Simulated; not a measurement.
Computed with an electronic-structure code (plane waves, PAW, 420 eV cutoff): PBEsol, scalar-relativistic, no spin polarisation, 8×8×8 k-mesh, Gaussian smearing of 0.05 eV. The datasets are the program's generated set soft_2.

A compound XO has these computed properties.

* Space group: Immm (No. 71)
* Conventional cell: a = 4.272 Å, b = 6.365 Å, c = 7.439 Å, α = 90.00°, β = 90.00°, γ = 90.00°
* Volume: 25.28 Å³/atom
* Band gap: 1.72 eV
* Smallest direct gap: 1.79 eV
* Formation energy from the elements (0 K, uncorrected): -1.10 eV/atom
* Bulk modulus (Birch–Murnaghan): 25 GPa

Sites: X on 4i, O on 4g.

Question: Which element is X?
A. Cs
B. I
C. Ba
D. La

Answer: A. X is Cs, so the compound is CsO.

The chain of runs began from a cell as deposited in COD, expanded in volume.

Semilocal functionals underestimate band gaps, commonly by a third or more. These numbers lack spin–orbit coupling.

Wall times with 4 atoms in the input, where recorded: PBEsol single point, 25 s; PBEsol fixed-volume relaxation (4 runs), 24 to 28 s each. They ran on 4 threads (processor not recorded). This isn't a like-for-like benchmark. The program was a development build.
